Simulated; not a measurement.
# Ge2Pt: the cost of one run

Program: an electronic-structure code. Level of theory: DFT, levels as named, plane waves, PAW. These are calculated values, not measurements.

## Step 1: The starting structure

Symmetry: Pnnm, No. 58, orthorhombic system. Conventional cell: a = 5.779 Å, b = 6.197 Å, c = 2.914 Å, α = 90.00°, β = 90.00°, γ = 90.00°. Ge (site symmetry m) is surrounded by 1 Ge at 2.50 Å and 3 Pt at 2.52 Å. Pt (site symmetry 2/m) is surrounded by 6 Ge at 2.52 Å.

Coordinates:

```
Ge Pt
1.0
     5.77900    0.00000    0.00000
     0.00000    6.19700    0.00000
     0.00000    0.00000    2.91400
Ge Pt
4 2
Direct
  0.17000 0.62500 0.00000
  0.83000 0.37500 0.00000
  0.33000 0.12500 0.50000
  0.67000 0.87500 0.50000
  0.00000 0.00000 0.00000
  0.50000 0.50000 0.50000
```

## Step 2: Relaxation with PBE

Contents of input.yaml:

```yaml
crystal:
  lattice:
    - [5.779, 0.0, 0.0]
    - [0.0, 6.197, 0.0]
    - [0.0, 0.0, 2.914]
  atoms:
    - { symbol: Ge, position: [0.17, 0.625, 0.0] }
    - { symbol: Ge, position: [0.83, 0.375, 0.0] }
    - { symbol: Ge, position: [0.33, 0.125, 0.5] }
    - { symbol: Ge, position: [0.67, 0.875, 0.5] }
    - { symbol: Pt, position: [0.0, 0.0, 0.0] }
    - { symbol: Pt, position: [0.5, 0.5, 0.5] }
  symmetry: { tolerance: 0.0003 }
hamiltonian:
  xc: pbe
  pseudopotentials: { kind: paw, paw: { folder: soft_1 } }
basis:
  ecutwfc: 420
magnetization:
  spin_polarized: false
scf:
  occupations: { method: fermi_dirac, width: 0.1 }
kpoints:
  mp_grid: { grid: [5, 5, 10], shift: [0, 0, 0] }
output:
  forces: true
  stress: true
  eigenvalues: true
relax:
  max_steps: 60
  cell: {}
```

Started as:

```console
dft run input.yaml --threads 2 --pin off --max-ram 5632MiB --backend cpu --events-out ev --progress --plain --runs-dir out
```

Q: Estimate wall time and peak memory on 2 threads of AMD EPYC 9R45 (Zen 5), shared host.

About 16 s, with a peak of 0.59 GiB.
